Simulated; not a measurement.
# Ta (P6_3/mmc): notebook

The runs below take Ta through single point, equation of state, with LDA.

Everything below comes from runs of the program. Logs are shortened: lines on timing, memory, paths and dates and some standing lists are left out, and cuts for length are marked.

## (1) The structure

The structure is hexagonal, space group P6_3/mmc (No. 194). Conventional cell: a = 2.900 Å, b = 2.900 Å, c = 5.166 Å, α = 90.00°, β = 90.00°, γ = 120.00°. Around Ta (site symmetry -6m2) lie 12 Ta at 2.90 to 3.08 Å.

This isn't the form of Ta at room conditions, which is bcc.

## (2) Single point, LDA, 17.69 Å³/atom (volume scaled by 0.94)

input.yaml

```yaml
crystal:
  lattice:
    - [2.8411641924, 0.0, 0.0]
    - [-1.4205820962, 2.460520367, 0.0]
    - [0.0, 0.0, 5.0608102442]
  atoms:
    - { symbol: Ta, position: [0.3333333333, 0.6666666667, 0.25] }
    - { symbol: Ta, position: [0.6666666667, 0.3333333333, 0.75] }
hamiltonian:
  xc: lda
  pseudopotentials: { kind: paw }
kpoints:
  mp_grid: { grid: [11, 11, 5] }
scf:
  occupations: { method: fermi_dirac, width: 0.05 }
output:
  forces: true
  stress: true
  eigenvalues: true
```

Potentials or basis: built-in PAW.

Run with:

```sh
dft run input.yaml --threads 2 --pin off --max-ram 5632MiB --backend cpu --events-out ev --progress --plain --runs-dir out
```

What it wrote:

```text
Warning: RAYON_NUM_THREADS=2 ignored (pool sized by the plan → 2); use --threads N
Engine: dft, x86_64-unknown-linux-gnu
Pseudopotentials: kind: paw
Pseudopotential: Ta, paw, valence charge 13, recommended cutoff 420 eV (normal), Ta.paw
Functional definition: SPW92
  exchange = slater_x
  correlation = pw_c
Crystal: 2 atoms, lattice volume = 35.379 Å³
Basis set: ecut = 420 eV, 701 PW (Γ)
Bands: 17, of which v1, the nominal top of the filled ones, is band 13 counted from 1 (12 counted from 0)
Symmetry: 24 space group operations
Space group: P63/mmc (ITA 194), of the structure as read, at distance tolerance 3.3e-5 Å
k-points: 48 of 605
Non-local potential: Ta, projectors of the file, l = 0: 3, l = 1: 2, l = 2: 2, l = 3: 1
PAW form: soft (Blöchl's): semilocal exchange-correlation on the pseudo side does not see the compensation charge
PAW frozen core: Ta, regenerated for the run's functional, and the local potential with it (the file was generated under x = pbe(κ = 0.804, μ = 0.2195149727645171), c = pbe(β = 0.06672455060314922))
PAW one-centre angular grid: Ta, 590 points (default); XC on 64 Gauss nodes
Initial density: superposition of atomic densities (neutral atoms: chi_scale 0, normalization atom), corrected by the library's trained network
Initial wavefunctions: pseudopotential atomic-orbital guess
Functional: x = slater, c = lda
SCF iter   1: F=—  HF=-19364.641667 eV  |F-HF|=—  |Δ(HF+E_count)|=         —  Δρ=8.63e-3  dr2=2.30e-2  ethr=1.77e-3  ⟨swp⟩=5.6  Hψ=3782  notcnv=0
preconditioner: auto → Kerker (q_TF=auto, 2.592 Å⁻¹)  [metal: Δε(μ)=0.030 eV  Ē_g=4.757 eV  σ=0.050 eV  W_gap=0.15  n_scr=10 (ndim 8)  ℏωp=19.7 eV  f_vac=0.000  D(μ)=1.87/eV (n_scr^D=22)]
SCF iter   2: F=—  HF=-19364.636625 eV  |F-HF|=—  |Δ(HF+E_count)|=   5.04e-3  Δρ=5.43e-3  dr2=9.79e-3  ethr=8.83e-5  ⟨swp⟩=1.0  Hψ=1201  notcnv=0
SCF iter   3: F=—  HF=-19364.633278 eV  |F-HF|=—  |Δ(HF+E_count)|=   3.35e-3  Δρ=5.47e-4  dr2=6.12e-5  ethr=3.77e-5  ⟨swp⟩=2.0  Hψ=1047  notcnv=0
SCF iter   4: F=—  HF=-19364.633256 eV  |F-HF|=—  |Δ(HF+E_count)|=   2.23e-5  Δρ=1.19e-4  dr2=2.55e-6  ethr=2.35e-7  ⟨swp⟩=2.5  Hψ=1532  notcnv=0
SCF iter   5: F=—  HF=-19364.633255 eV  |F-HF|=—  |Δ(HF+E_count)|=   4.08e-7  Δρ=3.26e-5  dr2=2.01e-7  ethr=9.81e-9  ⟨swp⟩=2.0  Hψ=1039  notcnv=0
SCF iter   6: F=-19364.633255 eV  HF=-19364.633255 eV  |F-HF|=6.58e-10  |Δ(HF+E_count)|=   4.34e-8  Δρ=3.39e-6  dr2=2.05e-9  ethr=3.85e-10  ⟨swp⟩=5.1  Hψ=3255  notcnv=0
SCF 1 converged in 6 iterations: F = -19364.633255 eV  dr2 = 2.05e-9
SCF converged after 6 iterations
Free energy (F): -19364.633255 eV
Harris-Foulkes:  -19364.633255 eV  (|F-HF|=6.58e-10)
Internal energy: -19364.617876 eV  (E = F + TS)
E sigma→0 (E₀):  -19364.625566 eV
Entropy (-TS):   -0.015379 eV (-7.690 meV/atom)
Fermi energy:    19.122115 eV
--- Per-component energies (eV) ---
  E_band       = -203.954865
  E_kinetic    = 734.863160
  E_local      = -1094.862648  (includes V_loc(G=0)·N_el)
  E_nonlocal   = 41.964590
  E_hartree    = 379.633967
  E_xc         = -434.239014
  E_vxc        = -408.871286  (∫ρ·V_xc dr)
  E_paw        = -16298.079402  (= ΣΔE_a)
  E_vpaw       = -236.317073  (= ΣTr[D̂ρ^β])
  E_aug_tail   = 0.000276  (compensation charges beyond the density's cutoff)
  E_ewald      = -2694.416611
  E_core_change = 0.517806  (= ΣΔE_core)
  E_smearing   = -0.015379  (= −TS)
  E_closure    = -0.000000  (closes the sum)
  Σ components = -19364.633255   (vs F -19364.633255, Δ=0.00e0)
--- Forces (eV/Å), atoms counted from 1 ---
  atom   1  Ta    -0.00000000     0.00000000     0.00000000
  atom   2  Ta     0.00000000    -0.00000000    -0.00000000
  max |Σ_I F_I| component: 4.63e-18 eV/Å
--- Stress (GPa, compression-positive) ---
       -0.868470      -0.000000      -0.000000
       -0.000000      -0.868470       0.000000
       -0.000000       0.000000       0.895330
  P = ⅓ Tr σ = -0.2805 GPa (-2.805 kbar)
--- Band table (eV; the first three rows and the last of 48) ---
  k-point 0: bands = ["-48.3035", "-48.2247", "-15.3766", "-14.3641", "-14.2404", "-14.2404", "-14.1403", "-14.1403", "10.7494", "14.0121", "18.4286", "19.2910", "19.6559", "19.6559", "20.2650", "20.2650", "22.1918"]
  k-point 1: bands = ["-48.2961", "-48.2322", "-15.2857", "-14.4671", "-14.2309", "-14.2309", "-14.1499", "-14.1499", "11.1183", "13.8624", "18.2560", "18.6958", "19.6141", "19.6141", "20.1178", "20.1178", "22.5464"]
  k-point 2: bands = ["-48.2764", "-48.2520", "-15.0423", "-14.7300", "-14.2060", "-14.2060", "-14.1750", "-14.1750", "12.0893", "13.2103", "17.9336", "17.9572", "19.6316", "19.6316", "19.8283", "19.8283", "23.3461"]
  k-point 47: bands = ["-48.1409", "-48.1384", "-15.2589", "-15.2306", "-15.0078", "-14.9468", "-14.5542", "-14.5267", "16.0311", "16.4011", "17.2494", "17.2920", "18.3907", "18.6636", "20.5477", "21.2032", "24.3527"]
```

It took 5.1 s on 2 threads of Intel Xeon at 2.50GHz (Skylake/Cascade Lake), shared host; peak memory 0.31 GiB.

What came out:

| Property | Result |
| --- | --- |
| Free energy | -19364.6333 eV |
| Pressure | -0.3 GPa |
| Band gap on the k mesh | none (metal or under the smearing width) |

Caveat: the PAW data sets come from PBE, with cores solved anew for the run's functional, which leaves a small shift of forces and pressure.

## (3) Single point, LDA, 18.07 Å³/atom (volume scaled by 0.96)

Edit input.yaml of step 2 so:

```diff
@@ -2,5 +2,5 @@
   lattice:
-    - [2.8411641924, 0.0, 0.0]
-    - [-1.4205820962, 2.460520367, 0.0]
-    - [0.0, 0.0, 5.0608102442]
+    - [2.8611730502, 0.0, 0.0]
+    - [-1.4305865251, 2.4778485461, 0.0]
+    - [0.0, 0.0, 5.0964509272]
   atoms:
@@ -19 +19,5 @@
   eigenvalues: true
+  write_density: true
+  write_potential: true
+  elf: true
+  volumetric_format: npy
```

Potentials or basis: built-in PAW.

Run with:

```sh
dft run input.yaml --threads 2 --pin off --max-ram 5632MiB --backend cpu --events-out ev --progress --plain --runs-dir out
```

Wall time 5.5 s (2 threads of Intel Xeon at 2.50GHz (Skylake/Cascade Lake), shared host); peak memory 0.33 GiB.

Results (log left out):

- Free energy: -19364.6216 eV
- Pressure: -4.6 GPa
- Band gap on the k mesh: none (metal or under the smearing width)

Caveat: the PAW data sets come from PBE, with cores solved anew for the run's functional, which leaves a small shift of forces and pressure.

## (4) Single point, LDA, 18.44 Å³/atom (volume scaled by 0.98)

Edit input.yaml of step 3 so:

```diff
@@ -2,5 +2,5 @@
   lattice:
-    - [2.8611730502, 0.0, 0.0]
-    - [-1.4305865251, 2.4778485461, 0.0]
-    - [0.0, 0.0, 5.0964509272]
+    - [2.8809059017, 0.0, 0.0]
+    - [-1.4404529508, 2.4949376968, 0.0]
+    - [0.0, 0.0, 5.1315999754]
   atoms:
@@ -19,5 +19 @@
   eigenvalues: true
-  write_density: true
-  write_potential: true
-  elf: true
-  volumetric_format: npy
```

Run with:

```sh
dft run input.yaml --threads 2 --pin off --max-ram 5632MiB --backend cpu --events-out ev --progress --plain --runs-dir out
```

It took 6.4 s on 2 threads of Intel Xeon at 2.50GHz (Skylake/Cascade Lake), shared host; peak memory 0.32 GiB.

Results (log left out):

* Free energy: -19364.5907 eV
* Pressure: -8.5 GPa
* Band gap on the k mesh: none (metal or under the smearing width)

Caveat: the PAW data sets come from PBE, with cores solved anew for the run's functional, which leaves a small shift of forces and pressure.

## (5) Single point, LDA, 18.82 Å³/atom

Edit input.yaml of step 4 so:

```diff
@@ -2,5 +2,5 @@
   lattice:
-    - [2.8809059017, 0.0, 0.0]
-    - [-1.4404529508, 2.4949376968, 0.0]
-    - [0.0, 0.0, 5.1315999754]
+    - [2.9003720726, 0.0, 0.0]
+    - [-1.4501860363, 2.5117958953, 0.0]
+    - [0.0, 0.0, 5.166274]
   atoms:
@@ -19 +19,5 @@
   eigenvalues: true
+  write_density: true
+  write_potential: true
+  elf: true
+  volumetric_format: npy
```

Run with:

```sh
dft run input.yaml --threads 2 --pin off --max-ram 5632MiB --backend cpu --events-out ev --progress --plain --runs-dir out
```

It took 7.2 s on 2 threads of Intel Xeon at 2.50GHz (Skylake/Cascade Lake), shared host; peak memory 0.33 GiB.

It converged, with:

- Free energy: -19364.5426 eV
- Pressure: -12.0 GPa
- Band gap on the k mesh: none (metal or under the smearing width)

Caveat: the PAW data sets come from PBE, with cores solved anew for the run's functional, which leaves a small shift of forces and pressure.

## (6) Single point, LDA, 19.19 Å³/atom (volume scaled by 1.02)

Edit input.yaml of step 5 so:

```diff
@@ -2,5 +2,5 @@
   lattice:
-    - [2.9003720726, 0.0, 0.0]
-    - [-1.4501860363, 2.5117958953, 0.0]
-    - [0.0, 0.0, 5.166274]
+    - [2.9195803945, 0.0, 0.0]
+    - [-1.4597901972, 2.52843079, 0.0]
+    - [0.0, 0.0, 5.2004887322]
   atoms:
@@ -19,5 +19 @@
   eigenvalues: true
-  write_density: true
-  write_potential: true
-  elf: true
-  volumetric_format: npy
```

Potentials or basis: built-in PAW.

Run with:

```sh
dft run input.yaml --threads 2 --pin off --max-ram 5632MiB --backend cpu --events-out ev --progress --plain --runs-dir out
```

Wall time 5.6 s (2 threads of Intel Xeon at 2.50GHz (Skylake/Cascade Lake), shared host); peak memory 0.32 GiB.

The run converged. Its results:

* Free energy: -19364.4789 eV
* Pressure: -15.1 GPa
* Band gap on the k mesh: none (metal or under the smearing width)

Caveat: the PAW data sets come from PBE, with cores solved anew for the run's functional, which leaves a small shift of forces and pressure.

## (7) Single point, LDA, 19.57 Å³/atom (volume scaled by 1.04)

Edit input.yaml of step 6 so:

```diff
@@ -2,5 +2,5 @@
   lattice:
-    - [2.9195803945, 0.0, 0.0]
-    - [-1.4597901972, 2.52843079, 0.0]
-    - [0.0, 0.0, 5.2004887322]
+    - [2.9385392399, 0.0, 0.0]
+    - [-1.46926962, 2.5448496318, 0.0]
+    - [0.0, 0.0, 5.2342590858]
   atoms:
```

Run with:

```sh
dft run input.yaml --threads 2 --pin off --max-ram 5632MiB --backend cpu --events-out ev --progress --plain --runs-dir out
```

Run time: 4.4 s. Hardware: 2 threads of Intel Xeon at 2.50GHz (Skylake/Cascade Lake), shared host; peak memory 0.32 GiB.

The run converged. Its results:

- Free energy: -19364.4012 eV
- Pressure: -17.9 GPa
- Band gap on the k mesh: none (metal or under the smearing width)

Caveat: the PAW data sets come from PBE, with cores solved anew for the run's functional, which leaves a small shift of forces and pressure.

## (8) Single point, LDA, 19.95 Å³/atom (volume scaled by 1.06)

Edit input.yaml of step 7 so:

```diff
@@ -2,5 +2,5 @@
   lattice:
-    - [2.9385392399, 0.0, 0.0]
-    - [-1.46926962, 2.5448496318, 0.0]
-    - [0.0, 0.0, 5.2342590858]
+    - [2.957256555, 0.0, 0.0]
+    - [-1.4786282775, 2.5610593022, 0.0]
+    - [0.0, 0.0, 5.2675992145]
   atoms:
```

Run with:

```sh
dft run input.yaml --threads 2 --pin off --max-ram 5632MiB --backend cpu --events-out ev --progress --plain --runs-dir out
```

Run time: 6.1 s. Hardware: 2 threads of Intel Xeon at 2.50GHz (Skylake/Cascade Lake), shared host; peak memory 0.32 GiB.

The run converged. Its results:

```yaml
Free_energy: -19364.3109 eV
Pressure: -20.5 GPa
Band_gap_on_the_k_mesh: none (metal or under the smearing width)
```

Caveat: the PAW data sets come from PBE, with cores solved anew for the run's functional, which leaves a small shift of forces and pressure.

## (9) Equation of state, LDA

Potentials or basis: built-in PAW.

No new run: the results of the series are fitted here.

What came out:

- Equilibrium volume: 17.67 Å³/atom (rough: see the caveat)
- Bulk modulus at fixed shape and positions: 215 GPa (rough)

Energy against volume, from the lowest point:
| volume (Å³/atom) | energy (meV/atom) |
| --- | --- |
| 17.689 | 0.00 |
| 18.066 | 5.82 |
| 18.442 | 21.27 |
| 18.819 | 45.35 |
| 19.195 | 77.20 |
| 19.571 | 116.05 |
| 19.948 | 161.19 |

Caveat: the minimum lies near or beyond the end of the volumes run; the cell was scaled at fixed shape and fractional positions, which overstates the stiffness of a crystal with free parameters, most of all of layers and chains. Spin-orbit coupling is left out, which matters for the levels of Ta.
